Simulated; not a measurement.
This script for a fixed-spin-moment curve of Ni3Ge, space group Pm-3m with the DFT code, driven from Python holds a mistake.

The script, `ni3ge.py`:
```python
# -*- coding: utf-8 -*-
"""Energy of Ni3Ge against a locked total moment."""

import dft as az


def main():
    ni3ge = (
        az.Lattice.cubic(3.530334)
        .space_group(221)
        .atom("Ni", (0.5, 0.0, 0.5))
        .atom("Ge", (0.0, 0.0, 0.0))
    )

    setup = (
        ni3ge.calculation()
        .functional("pbesol", dispersion="d3bjatm")
        .basis(-34 * az.Ry)
        .kpoints(spacing=0.29)
        .occupations("Fermi-Dirac")
    )
    # a hard lock holds the total moment, with one Fermi level a spin
    rows = []
    for total in [0.0, 0.9, 1.8, 2.7, 3.6, 4.5, 5.4]:
        rep = setup.spin("collinear", total=total, lock="hard").run(threads=1, backend="cpu").report
        up, down = rep["spin_fermi_energies_ev"]
        rows.append((total, rep["free_energy_ev"], up - down, rep["absolute_magnetization_mub"]))
    reference = rows[0][1]
    rows = [(m, 1000 * (e - reference), split, size) for m, e, split, size in rows]
    lines = [",".join(["total muB", "F - F(0) meV", "EF up - down eV", "absolute muB"])] + [",".join(f"{v:.4f}" if isinstance(v, float) else str(v) for v in row) for row in rows]
    print("\n".join(lines))
    with open("fsm.csv", "w") as handle:
        handle.write("\n".join(lines) + "\n")
    best = min(rows, key=lambda row: row[1])
    print(f"lowest at {best[0]} muB per cell, {best[1]:.1f} meV against the first point")


if __name__ == "__main__":
    main()
```

```console
$ python ni3ge.py
Traceback (most recent call last):
  File "ni3ge.py", line 39, in <module>
    main()
    ~~~~^^
  File "ni3ge.py", line 25, in main
    rep = setup.spin("collinear", total=total, lock="hard").run(threads=1, backend="cpu").report
          ~~~~~~~~~~~~~~~~~~~~~~~~~~~~~~~~~~~~~~~~~~~~~~~~~~~~~^^^^^^^^^^^^^^^^^^^^^^^^^^
  ...
dft.RefusalError: invalid value for `basis.ecutwfc`: must be finite and > 0; got -462.593566181796 eV
```
(Library frames cut from the traceback.)

Find the fault and give the corrected script.

The fault: the cutoff is negative. The change:

The script, `ni3ge.py`:
```python
# -*- coding: utf-8 -*-
"""Energy of Ni3Ge against a locked total moment."""

import dft as az


def main():
    ni3ge = (
        az.Lattice.cubic(3.530334)
        .space_group(221)
        .atom("Ni", (0.5, 0.0, 0.5))
        .atom("Ge", (0.0, 0.0, 0.0))
    )

    setup = (
        ni3ge.calculation()
        .functional("pbesol", dispersion="d3bjatm")
        .basis(34 * az.Ry)
        .kpoints(spacing=0.29)
        .occupations("Fermi-Dirac")
    )
    # a hard lock holds the total moment, with one Fermi level a spin
    rows = []
    for total in [0.0, 0.9, 1.8, 2.7, 3.6, 4.5, 5.4]:
        rep = setup.spin("collinear", total=total, lock="hard").run(threads=1, backend="cpu").report
        up, down = rep["spin_fermi_energies_ev"]
        rows.append((total, rep["free_energy_ev"], up - down, rep["absolute_magnetization_mub"]))
    reference = rows[0][1]
    rows = [(m, 1000 * (e - reference), split, size) for m, e, split, size in rows]
    lines = [",".join(["total muB", "F - F(0) meV", "EF up - down eV", "absolute muB"])] + [",".join(f"{v:.4f}" if isinstance(v, float) else str(v) for v in row) for row in rows]
    print("\n".join(lines))
    with open("fsm.csv", "w") as handle:
        handle.write("\n".join(lines) + "\n")
    best = min(rows, key=lambda row: row[1])
    print(f"lowest at {best[0]} muB per cell, {best[1]:.1f} meV against the first point")


if __name__ == "__main__":
    main()
```

With that change:

Running `python ni3ge.py` prints:
```text
RunWarning: this spin-polarised run has no starting moment large enough to seed its density, and nothing else in its deck makes the two spin channels differ, so an SCF from that start keeps the [...]
total muB,F - F(0) meV,EF up - down eV,absolute muB
0.0000,0.0000,0.0000,0.0000
0.9000,125.2949,0.4854,0.9703
1.8000,414.6938,0.8180,1.8615
2.7000,933.0781,1.7215,2.7197
3.6000,1823.3473,2.2042,3.6005
4.5000,3075.7610,3.5972,4.5006
5.4000,4899.7563,4.5177,5.4006
lowest at 0.0 muB per cell, 0.0 meV against the first point
```
(Warnings from the package without file and line, shortened.)

What to keep in mind:
- Dispersion corrections can be off by several per cent in the lattices of metals, and by several GPa in the pressure at a fixed cell.
- For a metal this k-point mesh is coarse: on a finer one energies can move by several to tens of meV an atom and pressures by half a GPa or more, differences at one mesh by less.
- This cell is a computed structure, which may not be the phase found in nature.
- Only points where the Fermi levels of the two spins meet (minima, maxima and zero moment) are free solutions; a shallow minimum can lie between the points.
- Hardware and time: 59 s on 1 thread of Arm Neoverse V2, with other jobs on the host, peak memory 0.48 GiB.
